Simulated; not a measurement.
# Calculated ¹⁷O NMR of the central transition for LiZnPO₄

Cell: a computed structure from the Materials Project (it need not be an observed phase), atoms as given.

Space group Pna2_1 (No. 33); a = 10.1724, b = 5.0362, c = 6.7743 Å.

```
site  Wyckoff  site symmetry       x       y       z
  Li       4a              1  0.6535  0.1862  0.7137
  Zn       4a              1  0.3454  0.8139  0.7130
   P       4a              1  0.0945  0.8157  0.4630
 O13       4a              1  0.3411  0.1999  0.7730
 O14       4a              1  0.8388  0.2998  0.1510
 O17       4a              1  0.4461  0.7570  0.4662
 O18       4a              1  0.1154  0.1221  0.4610
```

One atom of each set is listed.

Level of theory: DFT, PBE, plane waves and PAW, scalar-relativistic, 420 eV cutoff, Γ-centred 3×5×4 k-points, Fermi–Dirac smearing 0.02 eV.

¹⁷O has I = 5/2 and Q = -25.58 mb (Pyykkö 2018); at 18.8 T its Larmor frequency is ν₀ = 108.6 MHz. Only the quadrupole interaction is simulated: positions count from each site's isotropic chemical shift, and J coupling is left out, as are shift anisotropy and dipolar coupling, which fast spinning averages.

Task: What does the ¹⁷O spectrum (fast magic-angle spinning) show for each site?

Result: 

```json
{"site": "O13", "first shell": "1 P at 1.56 Å, 1 Zn at 1.99 Å, 1 Li at 2.03 Å; also 1 Zn at 3.12 Å, 1 Li at 3.20 Å", "C_Q (MHz)": "-5.63", "η": "0.54", "P_Q (MHz)": "5.90", "δ_QIS (ppm)": "-17.7", "breadth (kHz)": "4.46"}
{"site": "O14", "first shell": "1 P at 1.56 Å, 1 Li at 1.99 Å, 1 Zn at 2.00 Å; also 1 Li at 3.12 Å, 1 Zn at 3.24 Å", "C_Q (MHz)": "-5.47", "η": "0.57", "P_Q (MHz)": "5.76", "δ_QIS (ppm)": "-16.9", "breadth (kHz)": "4.25"}
{"site": "O17", "first shell": "1 P at 1.55 Å, 1 Zn at 1.98 Å, 1 Li at 2.01 Å", "C_Q (MHz)": "-5.84", "η": "0.65", "P_Q (MHz)": "6.23", "δ_QIS (ppm)": "-19.8", "breadth (kHz)": "4.95"}
{"site": "O18", "first shell": "1 P at 1.56 Å, 1 Zn at 1.98 Å, 1 Li at 2.00 Å; also 1 Li at 3.28 Å", "C_Q (MHz)": "-5.76", "η": "0.63", "P_Q (MHz)": "6.13", "δ_QIS (ppm)": "-19.1", "breadth (kHz)": "4.80"}
```

δ_QIS = −(ν_Q²/30ν₀²)[I(I+1) − 3/4](1 + η²/3) × 10⁶ ppm with ν_Q = 3|C_Q|/[2I(2I−1)]; it falls as 1/B₀² in ppm, and the breadth as 1/B₀ in kHz.

The run took 2.6 min of wall time (2.6 min of CPU time) and 0.87 GiB at its peak, on 1 thread of Arm Neoverse V1 (aarch64; 8 cores open to the job, memory cap 2.5 GiB, no GPU), a shared host with a load of 4.2 a core.
